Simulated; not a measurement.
# RbAu: pressure against volume

RbAu, Pm-3m, a = 3.902 Å. The structure is a COD entry; whether it is the stable form wasn't checked. The program: LDA, PAW, 420 eV, Γ-centred 12×12×12 mesh on 2 atoms, Gaussian smearing 0.10 eV; no spin polarisation. Symmetry fixes shape and atoms, so the cell is only scaled; pressure is positive in compression.

```
V (Å³/atom) P (GPa)
     26.148     4.02
     27.040     2.71
     27.931        ?
     28.822     0.73
     29.714    -0.01
     30.605    -0.63
     31.497    -1.15
     32.685    -1.70
```

Question: Take V0 = 29.714 Å³/atom, count pressures from its P0 = -0.01 GPa, fit the third-order Birch–Murnaghan form to the other rows, and predict the missing pressure.

Answer: With the Eulerian strain f = ½[(V0/V)^(2/3) − 1] and y = (P − P0)/[3f(1 + 2f)^(5/2)], the form is the line y = B0 + 1.5 B0 (B0′ − 4) f. Rows (f, y): 0.04448, 24.41; 0.03244, 23.88; 0.01026, 22.85; -0.00975, 22.27; -0.01905, 21.98; -0.03078, 21.45. Means f = 0.004600, y = 22.807; Σ(Δf)² = 0.004415, ΣΔfΔy = 0.1693; the slope is their ratio. y = 22.63 + 38.36 f GPa, so B0 = 22.6 GPa and B0′ = 4 + 2 × (38.36)/(3 × 22.63) = 5.13. At V = 27.931, f = 0.02106, y = 23.438 and P = 1.63 GPa. The run gave 1.63 GPa, the same to the digits shown.

Spin–orbit coupling is left out, which can shift energies with elements as heavy as these.

Wall times with 2 atoms in the input, where recorded: LDA single point (7 runs), 2.1 to 6.1 s each; LDA cell relaxation, 11 s. They ran on one thread of Arm Neoverse V1 or Intel Xeon 6975P-C (Granite Rapids). Each time covers all that its run computed. The hosts were shared, and the program was a development build.
